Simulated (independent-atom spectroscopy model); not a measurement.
Peak areas are calculated for a homogeneous solid (computed cross sections, dipole angular factors, TPP-2M paths, tabulated binding energies of the elements, no chemical shifts). The TPP-2M gap parameter is set to 0, which shortens the paths if the solid is an insulator. Listed are full shells bound by more than 14 eV, with kinetic energy above 150 eV and area above 1 % of the strongest (a doublet is listed only if both partners pass the cuts on binding and kinetic energy, and then whole if its stronger partner passes 1 %); Auger lines and the 2s levels of N, O and F are left out, and shallow levels are bands in real solids. Conditions: photon energy 1486.7 eV, 54.7° between source and analyser; density 7.237 g/cm³.

Question: Every element of the compound shows at least one peak. Which elements are present, and in what ratio?

```
binding energy (eV)  relative intensity
               40.4                17.0
               41.9                11.8
               75.1                 6.4
               77.3                 3.3
              103.3                23.8
              122.5                 3.7
              169.4                 6.7
              573.0               100.0
              583.4                68.6
              820.8                46.3
              870.8                21.0
              932.7                32.7
              952.3                16.4
             1006.0                12.7
             1096.7                 8.7
```

In this model the signal per atom, relative to the largest, is 1.00 for the peak at 573.0, 0.653 for the peak at 932.7.

Answer: CuTe₂. Assignments: 40.4 Te 4d5/2, 41.9 Te 4d3/2, 75.1 Cu 3p3/2, 77.3 Cu 3p1/2, 103.3 Te 4p, 122.5 Cu 3s, 169.4 Te 4s, 573.0 Te 3d5/2, 583.4 Te 3d3/2, 820.8 Te 3p3/2, 870.8 Te 3p1/2, 932.7 Cu 2p3/2, 952.3 Cu 2p1/2, 1006.0 Te 3s, 1096.7 Cu 2s. Intensity over signal per atom gives Te 100.0/1.00 ≈ 100, Cu 32.7/0.653 ≈ 50, in the ratio 2 : 1.
